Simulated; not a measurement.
ScF3:

```
Sc F
1.0
     4.01245    0.00000    0.00000
     0.00000    4.01245    0.00000
     0.00000    0.00000    4.01245
Sc F
1 3
Direct
  0.00000 0.00000 0.00000
  0.00000 0.00000 0.50000
  0.00000 0.50000 0.00000
  0.50000 0.00000 0.00000
```

```yaml
Program: an electronic-structure code
Task: relaxation of cell and atoms
Functional: PBE
Potentials_or_basis: built-in PAW
Cutoff: "420 eV (not typed: the program's choice for these potentials)"
k_mesh: 7 × 7 × 7
Occupations: fermi-dirac, width 0.05 eV
Spin: no spin polarisation
```

At the start: volume 16.15 Å³/atom.

Task: How do energy, volume and symmetry change on relaxing?

Result: It ends after 6 steps and the volume is 16.76 Å³/atom (+3.8 %); space group Pm-3m (No. 221, to 0.05 Å).

Step by step:
```csv
step,energy change (eV),largest force (eV/Å),volume (Å³)
1,0.0000,0.0000,64.60
2,-0.0178,0.0000,66.20
3,-0.0178,0.0000,66.83
4,-0.0272,0.0000,66.83
5,-0.0268,0.0000,67.05
6,-0.0273,0.0000,67.05
```

Final structure:
```yaml
crystal:
  lattice:
    - [4.06248, 0.00000, 0.00000]
    - [0.00000, 4.06248, 0.00000]
    - [0.00000, 0.00000, 4.06248]
  atoms:
    - { symbol: Sc, position: [0.00000, 0.00000, 0.00000] }
    - { symbol: F, position: [0.00000, 0.00000, 0.50000] }
    - { symbol: F, position: [0.00000, 0.50000, 0.00000] }
    - { symbol: F, position: [0.50000, 0.00000, 0.00000] }
```

Caveat: the plane-wave basis is chosen anew once the cell has moved, so the energies of steps on either side of that aren't comparable; the pressure holds a Pulay correction of +0.5 GPa for the finite cutoff.

Timing: the PBE cell relaxation behind this (4 atoms in its input) took 11 s of wall time on 2 threads of Intel Xeon at 2.7 GHz, with a peak memory of 0.37 GiB. Command: `dft run input.yaml --threads 2 --pin off --max-ram 5632MiB --backend cpu --events-out ev --progress --plain --runs-dir out`. The host was shared, so the time is rough. The program was a development build.
